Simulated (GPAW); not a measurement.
TlI:

```
Tl I
1.0
     4.19800    0.00000    0.00000
     0.00000    4.19800    0.00000
     0.00000    0.00000    4.19800
Tl I
1 1
Direct
  0.00000 0.00000 0.00000
  0.50000 0.50000 0.50000
```

| Property | Result |
| --- | --- |
| Program | GPAW 26.7.0 |
| Task | relaxation of cell and atoms |
| Functional | PBEsol |
| Potentials or basis | PAW data sets generated in the run's folder for this functional |
| Cutoff | 600 eV |
| Basis | pw |
| k mesh | 6 × 6 × 6 |
| Occupations | fermi-dirac, width 0.05 eV |
| Spin | no spin polarisation |

At the start: pressure -0.9 GPa; volume 36.99 Å³/atom.

Task: How do energy, volume and symmetry change on relaxing?

Result: Over 3 steps the energy falls by 5.1 meV/atom and the volume is 35.20 Å³/atom (-4.8 %); space group Pm-3m (No. 221, to 0.05 Å).

The path:
| step | energy change (eV) | largest force (eV/Å) | pressure (GPa) | volume (Å³) |
| --- | --- | --- | --- | --- |
| 1 | 0.0000 | 0.0000 | -0.95 | 73.98 |
| 2 | -0.0019 | 0.0000 | -0.86 | 73.64 |
| 3 | -0.0102 | 0.0000 | 0.08 | 70.40 |

Final structure:
```xyz
2
Lattice="4.1292 0.0000 0.0000 0.0000 4.1292 0.0000 0.0000 0.0000 4.1292" Properties=species:S:1:pos:R:3 pbc="T T T"
Tl    0.0000    0.0000    0.0000
I     2.0646    2.0646    2.0646
```

Caveat: the real-space grid changes only in steps as the cell moves.

Timing: the PBEsol cell relaxation behind this (2 atoms in its input) took 47 s on one thread of Arm Neoverse V1. The host was shared, so the time is rough.
